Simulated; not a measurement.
Theory: DFT PBE, scalar-relativistic, plane waves, PAW.

Cutoff 420 eV; k points 9×9×9 on the computed 4-atom cell (Γ-centred); Gaussian smearing, width 0.05 eV; no spin polarisation.

```yaml
crystal:
  lattice:
    - [2.20950, 1.18892, 6.96150]
    - [-2.06833, 1.19589, 6.91706]
    - [0.07663, -2.51200, 6.96176]
  atoms:
    - { symbol: Te, position: [0.50862, 0.49747, 0.49510] }
    - { symbol: Pb, position: [0.74419, 0.74123, 0.74048] }
    - { symbol: Pb, position: [0.25852, 0.26021, 0.25738] }
    - { symbol: S, position: [0.98868, 0.00109, 0.00704] }
```

Problem. Is this geometry at equilibrium? Which atom feels the largest force?

Solution. It isn't. Atom 1 (Te) feels (-0.15, -0.12, -0.08) eV/Å, 0.207 eV/Å in size.

Problem. Give all forces and the stress.

Solution.
```json
{"atom": "Te1", "Fx": "-0.147", "Fy": "-0.120", "Fz": "-0.082"}
{"atom": "Pb2", "Fx": "0.015", "Fy": "-0.013", "Fz": "-0.121"}
{"atom": "Pb3", "Fx": "0.010", "Fy": "0.003", "Fz": "0.106"}
{"atom": "S4", "Fx": "0.122", "Fy": "0.130", "Fz": "0.098"}
```
Stress (GPa, compression positive):
```
 7.46 -0.55 -1.18
-0.55  6.60  0.80
-1.18  0.80  7.18
```

Spin–orbit coupling is left out, which can shift energies with elements as heavy as these.

The PBE single point behind this (4 atoms in its input) took 3.6 min of wall time on one thread (processor not recorded). Command: `dft run input.yaml --threads 1 --pin off --max-ram 1331MiB --backend cpu --events-out ev --progress --plain --runs-dir out`. The program was a development build.
